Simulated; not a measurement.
Runs of the program on BiS. The cell holds a slab with vacuum, 4 atoms: a = 3.996 Å, b = 3.996 Å, c = 11.050 Å, α = 96.14°, β = 96.14°, γ = 89.14°.

```tsv
level	share of exact exchange	gap on the mesh (eV)	largest force (eV/Å)
HSE06 form with a typed share of exact exchange	0	none	(b)
HSE06 form with a typed share of exact exchange	0.1	none	0.22
HSE06 form with a typed share of exact exchange	0.15	none	0.27
HSE06 form with a typed share of exact exchange	0.35	none	0.48
HSE06 form with a typed share of exact exchange	0.5	none	(a)
HSE06	0.25	none	0.38
```

Alike in all rows: task single point; potentials or basis built-in PAW; no spin polarisation; cell as given; k mesh 4 × 4 × 2; cutoff (eV) 420; smearing fermi-dirac 0.05 eV; the mesh is coarse, so values aren't converged.

**Question.** Estimate the missing entries.

**Answer.** (a) 0.63; (b) 0.14.

Caveats: all runs use coarse meshes; spin-orbit coupling is left out, which moves the levels of the heavy elements; the PAW data sets come from PBE, with cores solved anew for the run's functional, which leaves a small shift of forces and pressure (some runs); the PAW data sets were made with another functional, which shifts forces and pressure a little (some runs).

A k mesh can miss the band edges, and the runs leave out spin-orbit coupling on Bi.

A gap of «none» marks a metal or a gap under the smearing width.

Time and hardware: 6 timed runs behind this (inputs of 4 atoms) needed 3.2 to 86 s of wall time each (median 65 s), on 2 threads of Arm Neoverse V1. Among them: HSE06 single point, 66 s. Launch command: `dft run input.yaml --threads 2 --pin off --max-ram 5632MiB --backend cpu --events-out ev --progress --plain --runs-dir out`. The hosts were shared with other jobs. The program was a development build.
